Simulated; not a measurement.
Input of a run:

File input.yaml:

```yaml
crystal:
  lattice:
    - [0.0, 3.08, 3.08]
    - [3.08, 0.0, 3.08]
    - [3.08, 3.08, 0.0]
  atoms:
    - { symbol: Te, position: [0.5, 0.5, 0.5] }
    - { symbol: In, position: [0.0, 0.0, 0.0] }
hamiltonian:
  xc: rpbe
  pseudopotentials: { kind: paw, core: large }
  dispersion: d3bj
kpoints:
  mp_grid: { grid: [6, 6, 6] }
scf:
  occupations: { method: fermi_dirac, width: 0.05 }
output:
  forces: true
  stress: true
elastic:
  mode: relaxed_ion
  stencil: two_point
```

Potentials or basis: built-in PAW large core.

Run with:

```console
$ dft run input.yaml --threads 1 --pin off --max-ram 2560MiB --backend cpu --events-out ev --progress --plain --runs-dir out
```

Q: Predict the elastic constants C11, C12, C44.

A: 57, 11, -4 GPa.

Q: Estimate the Voigt bulk modulus.

A: 27 GPa.

Q: What does it give for the pressure?

A: -10.8 GPa.

Q: Estimate the band gap on the k mesh.

A: None (metal or under the smearing width).

Elastic tensor in Voigt notation (GPa, in the Cartesian axes of the cell as first typed):
```
57 11 11  0  0  0
11 57 11  0  0  0
11 11 57  0  0  0
 0  0  0 -4  0  0
 0  0  0  0 -4  0
 0  0  0  0  0 -4
```

Caveat: the cell is more than 3 GPa from zero pressure, which shifts response properties; the elastic tensor has a negative eigenvalue, so either the cell is unstable as it stands or the mesh is too thin; this set keeps more shells in the core, which shifts pressures and gaps; pairwise dispersion overbinds metals, which lowers pressure and volume; the PAW data sets come from PBE, with cores solved anew for the run's functional, which leaves a small shift of forces and pressure. The run has no spin-orbit coupling, so splittings on Te are missing.

Run time: the RPBE+D3(BJ) elastic-constant run behind this (2 atoms in its input) took 12 s of wall time on one thread of Arm Neoverse V1, with a peak memory of 0.34 GiB. The host was shared, so the time is rough. The program was a development build.
